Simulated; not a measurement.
## Calculated electric field gradients for Ce2Y2O7

The cell is a Materials Project structure (computed, not necessarily an observed phase).

```cif
data_Ce2Y2O7
_symmetry_space_group_name_H-M 'Pmma'
_symmetry_Int_Tables_number 51
_cell_length_a 7.7979
_cell_length_b 3.7597
_cell_length_c 10.9062
_cell_angle_alpha 90.000
_cell_angle_beta 90.000
_cell_angle_gamma 90.000
loop_
_atom_site_label
_atom_site_type_symbol
_atom_site_symmetry_multiplicity
_atom_site_Wyckoff_symbol
_atom_site_fract_x
_atom_site_fract_y
_atom_site_fract_z
Ce1 Ce 2 e 0.2500 0.0000 0.7455
Ce3 Ce 2 b 0.0000 0.5000 0.0000
Y5 Y 2 d 0.5000 0.5000 0.5000
Y6 Y 2 e 0.7500 0.0000 0.7692
O9 O 4 i 0.4562 0.0000 0.3745
O10 O 2 f 0.7500 0.5000 0.1347
O11 O 2 f 0.2500 0.5000 0.1265
O12 O 4 i 0.5113 0.0000 0.1224
O17 O 2 f 0.2500 0.5000 0.6081
```

One atom of each set is listed.

Method: Kohn–Sham DFT, PBE, plane waves and PAW, scalar-relativistic, 420 eV cutoff, Γ-centred 3×6×3 k-points, Fermi–Dirac smearing 0.02 eV.

C_Q = eQV_zz/h, which is 24.18 MHz for Q = 1 b and V_zz = 10²¹ V/m²; η = (V_xx − V_yy)/V_zz.

¹⁷O: I = 5/2, Q = -25.58 mb. Nuclear quadrupole moments: year-2017 set (Pyykkö).

**Question.** Give the quadrupolar parameters of the distinct sites.

**Answer.** 

| site | atoms | first shell | V_zz (10²¹ V/m²) | η | C_Q (MHz) |
| --- | --- | --- | --- | --- | --- |
| Ce1 | 2 | 8 O at 2.29–2.64 Å | 9.34 | 0.50 | – |
| Ce3 | 2 | 8 O at 2.31–2.44 Å | 10.53 | 0.64 | – |
| Y5 | 2 | 6 O at 2.28–2.35 Å | 14.13 | 0.00 | – |
| Y6 | 2 | 6 O at 2.20–2.36 Å | 7.75 | 0.60 | – |
| O9 | 4 | 3 Y at 2.25–2.35 Å, 1 Ce at 2.64 Å | -3.10 | 0.23 | 1.92 |
| O10 | 2 | 4 Ce at 2.29–2.44 Å | 0.36 | 0.89 | -0.224 |
| O11 | 2 | 2 Y at 2.20 Å, 2 Ce at 2.39 Å | 1.38 | 0.66 | -0.851 |
| O12 | 4 | 3 Ce at 2.31–2.35 Å, 1 Y at 2.36 Å | -0.61 | 0.62 | 0.376 |
| O17 | 2 | 2 Y at 2.28 Å, 2 Ce at 2.40 Å | -1.72 | 0.74 | 1.07 |

Ce, Y have no stable isotope with a ground-state quadrupole moment in the table, so no C_Q is given.

Without spin–orbit coupling the gradients at and beside Ce can be off by some per cent, at some sites by more.

The run behind this (22 atoms in its input) took 63 s of wall time on one thread of Intel Xeon Platinum 8259CL (Skylake/Cascade Lake). Command: `dft run input.yaml --threads 1 --pin off --max-ram 2560MiB --backend cpu --events-out ev --progress --plain --runs-dir out`. The host was shared with other jobs. The program was a development build.
